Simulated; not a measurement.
**HfS: how the free axis answers a strain**

HfS, P-6m2, a = 3.398 Å, c = 3.452 Å. The structure is a Materials Project entry; whether it is the stable form wasn't checked. The program: PBE, PAW, 420 eV, Γ-centred 15×15×12 mesh on 2 atoms, Gaussian smearing 0.10 eV; no spin polarisation. Series: uniaxial strain along c, with a, b and atoms relaxed; x is the strain in per cent. y is the change of a in per cent of 3.398 Å.

```tsv
x (%)	y (%)
-3.0	?
-2.0	0.66
-1.0	0.33
0.0	0.00
1.0	-0.33
2.0	-0.64
3.0	-0.93
```

Question: Fit y = c1 x + c2 x² to the other rows, say what c1 measures, and predict the missing y.

Answer: Least squares on the rows shown. y = −0.3241 x + 0.004011 x². So −c1 = 0.324 is Poisson's ratio for this pair of axes. At x = -3.0 the fit asked for gives 1.01 %. The run gave 1.01 %, the same to the digits shown.

Spin–orbit coupling is left out, which can shift energies with elements as heavy as these.

Wall times with 2 atoms in the input, where recorded: PBE single point, 16 s; PBE cell relaxation (6 runs), 33 to 37 s each. They ran on one thread (processor not recorded). This isn't a like-for-like benchmark. The program was a development build.
